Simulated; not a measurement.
GeI2: settings compared

Input:

```yaml
crystal:
  lattice:
    - [2.080473, 3.603481, 0.0]
    - [-2.080473, 3.603481, 0.0]
    - [0.0, 0.0, 6.840879]
  atoms:
    - { symbol: Ge, position: [0.0, 0.0, 0.0] }
    - { symbol: I, position: [0.33333, 0.33334, 0.25] }
    - { symbol: I, position: [0.66667, 0.66666, 0.75] }
  symmetry: { tolerance: 0.0003 }
kpoints:
  mp_grid: { grid: [5, 5, 3], shift: [0, 0, 0] }
magnetization:
  spin_polarized: false
scf:
  occupations: { method: fermi_dirac, width: 0.0235 }
hamiltonian:
  pseudopotentials: { kind: paw }
  xc: r2scan
basis:
  ecutwfc: 500
output:
  forces: true
  stress: true
  eigenvalues: true
  write_density: true
  write_potential: true
  elf: true
  volumetric_format: npy
```

Run with:

```bash
dft run input.yaml --threads 1 --pin off --max-ram 2560MiB --backend cpu --events-out ev --progress --plain --runs-dir out
```

Origin of the cell: a database entry, scaled a little.

Output of this run (shortened):

```
Warning: the atoms were moved onto the symmetric positions of the space group found under crystal.symmetry.tolerance 3.0e-4 (fractional; no operation is sought that the atoms, as they stand i […]
Pseudopotentials: kind: paw
Pseudopotential: Ge, paw, valence charge 14, recommended cutoff 500 eV (meta_gga), Ge.paw
Pseudopotential: I, paw, valence charge 17, recommended cutoff 500 eV (meta_gga), I.paw
Functional definition: r2SCAN
  exchange = r2scan_x(k0 = k0, k1 = k1, a1 = a1)
  correlation = r2scan_c
Crystal: 3 atoms, lattice volume = 102.571 Å³
Basis set: ecut = 500 eV, 2599 PW (Γ), exchange–correlation on 128×128×200 points (64 copies of the dense FFT grid, shifted against one another)
Bands: 29, of which v1, the nominal top of the filled ones, is band 24 counted from 1 (23 counted from 0)
Symmetry: 12 space group operations
[… 8 lines left out …]
Initial density: superposition of atomic densities (neutral atoms: chi_scale 0, normalization atom), corrected by the library's trained network
Functional: x = r2scan, c = r2scan; τ floored in thin density (d = 2e-4 eV/Å³)
SCF iter   1: F=—  HF=-19359.803411 eV  Δρ=3.50e-3  dr2=9.53e-3  dr2_τ=1.89e-3
SCF iter   2: F=—  HF=-19359.815924 eV  Δρ=1.42e-3  dr2=2.49e-3  dr2_τ=3.85e-5  defer=12
SCF iter   3: F=—  HF=-19359.816045 eV  Δρ=7.57e-4  dr2=4.96e-4  dr2_τ=1.40e-5  defer=12
SCF iter   4: F=—  HF=-19359.816307 eV  Δρ=1.98e-4  dr2=2.90e-5  dr2_τ=1.21e-6  defer=12
SCF iter   5: F=—  HF=-19359.816332 eV  Δρ=4.32e-5  dr2=1.95e-6  dr2_τ=9.16e-8  defer=12
SCF iter   6: F=—  HF=-19359.816333 eV  Δρ=1.31e-5  dr2=2.72e-7  dr2_τ=2.98e-9  defer=12
SCF iter   7: F=-19359.816333 eV  HF=-19359.816333 eV  Δρ=3.75e-6  dr2=1.94e-8  dr2_τ=3.72e-10
SCF 1 converged in 7 iterations: F = -19359.816333 eV  dr2 = 1.94e-8
SCF converged after 7 iterations
Free energy (F): -19359.816333 eV
Harris-Foulkes:  -19359.816333 eV  (|F-HF|=2.64e-9)
Internal energy: -19359.816333 eV  (E = F + TS)
E sigma→0 (E₀):  -19359.816333 eV
Fermi energy:    7.276327 eV
--- Per-component energies (eV) ---
  E_band       = -958.794346
  E_kinetic    = 486.355569
  E_local      = -6691.339751  (includes V_loc(G=0)·N_el)
  E_nonlocal   = 231.552913
  E_hartree    = 3253.081380
  E_xc         = -310.539588
  E_vxc        = -346.781350  (∫ρ·V_xc dr)
  E_paw        = -11703.100243  (= ΣΔE_a)
  E_vpaw       = -1164.966966  (= ΣTr[D̂ρ^β])
  E_aug_tail   = -0.000049  (compensation charges beyond the density's cutoff)
  E_vtau       = 20.227204  (kinetic-family band-sum trace: ∫τ·v_τ [+ j·A + Jᵃ·Aᵃ] dr)
  E_ewald      = -4624.886904
  E_core_change = -0.939660  (= ΣΔE_core)
  E_smearing   = -0.000000  (= −TS)
  Σ components = -19359.816333   (vs F -19359.816333, Δ=0.00e0)
--- Forces (eV/Å), atoms counted from 1 ---
  atom   1  Ge     0.000000     0.000000     0.000000
  atom   2  I      0.000000     0.000000     0.307962
  atom   3  I     -0.000000    -0.000000    -0.307962
  max |Σ_I F_I| component: 4.63e-18 eV/Å
--- Stress (GPa, compression-positive) ---
        2.577217       0.000000       0.000000
        0.000000       2.577217      -0.000000
        0.000000       0.000000       2.517077
  P = ⅓ Tr σ = 2.5572 GPa (25.572 kbar)
```

The same input was run again with these changes:

1. `basis.xc_grid` default → 3
2. `scf.occupations.method` fermi_dirac → gaussian; `scf.occupations.width` 0.0235 → 0.05; `scf.initial_density.chi_scale` default → 0.1
3. `scf.eigensolver.kind` default → davidson; `hamiltonian.xc` r2scan → pbe; `scf.n_extra_bands` default → 1
4. `scf.occupations.width` 0.0235 → default; `scf.occupations.method` fermi_dirac → tetrahedron; `crystal.symmetry` { tolerance: 0.0003 } → { detect: false }

| run | end | SCF iterations | P (GPa) | max force component (eV/Å) | moment (μB) | ΔE(σ→0) (meV/atom) |
| --- | --- | --- | --- | --- | --- | --- |
| base | converged | 7 | 2.56 | 0.308 | – | 0 |
| 1 | converged | 7 | 2.56 | 0.308 | – | 0.00 |
| 2 | converged | 8 | 2.56 | 0.308 | – | 0.00 |
| 3 | converged | 6 | 3.13 | 0.350 | – | – |
| 4 | converged | 7 | 2.56 | 0.308 | – | 0.00 |

Energies are compared only where functional, datasets, charge and starting cell are the same.

Caveats of the base run: no spin-orbit coupling, though heavy elements are present.

Run 4: forces and stress under tetrahedra may miss the slope of the energy.

The base run ran for 9.6 s on 1 thread of Intel(R) Xeon(R) Platinum 8488C (Sapphire Rapids), with other jobs on the host, peak memory 0.7 GiB, from the program's own first density.
